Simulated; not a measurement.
**Ba2ZnN2: a single-point run**

Wanted: a converged single-point run for Ba2ZnN2, and a check of what comes out. The structure is shown as the input types it.

Computed with an electronic-structure code (density functional or hybrid calculation with the settings of its input, plane waves (as first typed), unless a step's input says otherwise).

2 further runs of the same task are left out: 1 for a known fault of the program, 1 that didn't finish.

## Step 1: Starting point

Symmetry: I4/mmm, No. 139, tetragonal system. Conventional cell: a = 4.174 Å, b = 4.174 Å, c = 12.906 Å, α = 90.00°, β = 90.00°, γ = 90.00°. Ba (site symmetry 4mm) is surrounded by 5 N at 2.63 to 2.96 Å. Zn (site symmetry 4/mmm) has 2 N at 1.82 Å as nearest neighbours. N (site symmetry 4mm) has 1 Zn at 1.82 Å and 1 Ba at 2.63 Å as nearest neighbours.

Structure file:

```cif
data_structure
_symmetry_space_group_name_H-M 'I4/mmm'
_symmetry_Int_Tables_number 139
_cell_length_a 4.1745
_cell_length_b 4.1745
_cell_length_c 12.9064
_cell_angle_alpha 90.000
_cell_angle_beta 90.000
_cell_angle_gamma 90.000
_cell_volume 224.91
loop_
_atom_site_label
_atom_site_type_symbol
_atom_site_symmetry_multiplicity
_atom_site_Wyckoff_symbol
_atom_site_fract_x
_atom_site_fract_y
_atom_site_fract_z
_atom_site_occupancy
Ba1 Ba 4 e 0.00000 0.00000 0.34440 1
Zn1 Zn 2 a 0.00000 0.00000 0.00000 1
N1 N 4 e 0.00000 0.00000 0.14088 1
```

## Step 2: Input and run

Contents of input.yaml:

```yaml
crystal:
  lattice:
    - [-2.0872325121, 2.0872325121, 6.4532122686]
    - [2.0872325121, -2.0872325121, 6.4532122686]
    - [2.0872325121, 2.0872325121, -6.4532122686]
  atoms:
    - { symbol: Ba, position: [0.3444039749, 0.3444039749, 0.0] }
    - { symbol: Ba, position: [0.6555960251, 0.6555960251, 0.0] }
    - { symbol: Zn, position: [0.0, 0.0, 0.0] }
    - { symbol: "N", position: [0.1408845841, 0.1408845841, 0.0] }
    - { symbol: "N", position: [0.8591154159, 0.8591154159, 0.0] }
kpoints:
  mp_grid: { grid: [6, 6, 6] }
hamiltonian:
  xc: r2scan
scf:
  occupations: { method: fixed }
  n_extra_bands: 5
  max_iter: 99
output:
  forces: true
  stress: true
  eigenvalues: true
basis:
  ecutwfc: 120
```

Run with:

```bash
> dft run input.yaml --threads 4 --pin off --max-ram 4608MiB --backend cpu --events-out ev --progress --plain --runs-dir out
```

Q: Will this input give a usable result? If not, why, and what should change?

This run ends as converged, with warnings (cutoff below recommended, metallic iterate). It gives a largest force of 3.8 eV/Å, which is large; a structure far from rest gives such values too, whatever the setting.

The suspect setting: basis.ecutwfc is 120. With so few plane waves the basis is incomplete by a wide margin. The potentials' recommended cutoff is 500 eV.

Run again and compare: delete basis.ecutwfc (the default then holds).

Cost: of two timed runs behind this (inputs of 5 atoms), the shorter needed 1.7 s of wall time and the longer 8.2 s, on 4 threads (processor not recorded). Among them: r2SCAN single point, 8.2 s. The program was a development build.
